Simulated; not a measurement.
Input and command of a calculation (plane waves; scalar-relativistic PAW potentials unless the input names others):

```yaml
crystal:
  lattice:
    - [1.4838221624, 0.8566851249, 5.257975355]
    - [-1.4838221624, 0.8566851249, 5.257975355]
    - [0.0, -1.7133702498, 5.257975355]
  atoms:
    - { symbol: Na, position: [0.5, 0.5, 0.5] }
    - { symbol: Ni, position: [0.0, 0.0, 0.0], spin: 1.04 }
    - { symbol: O, position: [0.2700595022, 0.2700595022, 0.2700595022] }
    - { symbol: O, position: [0.7299404978, 0.7299404978, 0.7299404978] }
basis:
  ecutwfc: 500
kpoints:
  mp_grid: { grid: [18, 18, 18] }
hamiltonian:
  xc: r2scan
scf:
  occupations: { method: gaussian, width: 0.1 }
  max_iter: 100
output:
  forces: true
  eigenvalues: true
  stress: true
magnetization:
  spin_polarized: "yes please"
```

```bash
dft run input.yaml --threads 1 --pin off --max-ram 2560MiB --backend cpu --events-out ev --progress --plain --runs-dir out
```

Problem. What will the program do with this input?

Solution. The program refuses it, because of a value of the wrong type (magnetization.spin_polarized: true → "yes please"). With the sound run's settings it is accepted.

Abridged log:
```
Error: YAML parse error: error: line 25 column 19: invalid boolean (strict mode expects true/false)
  --> <input>:25:19
   |
23 |   stress: true
24 | magnetization:
25 |   spin_polarized: "yes please"
   |                   ^ invalid boolean (strict mode expects true/false)
```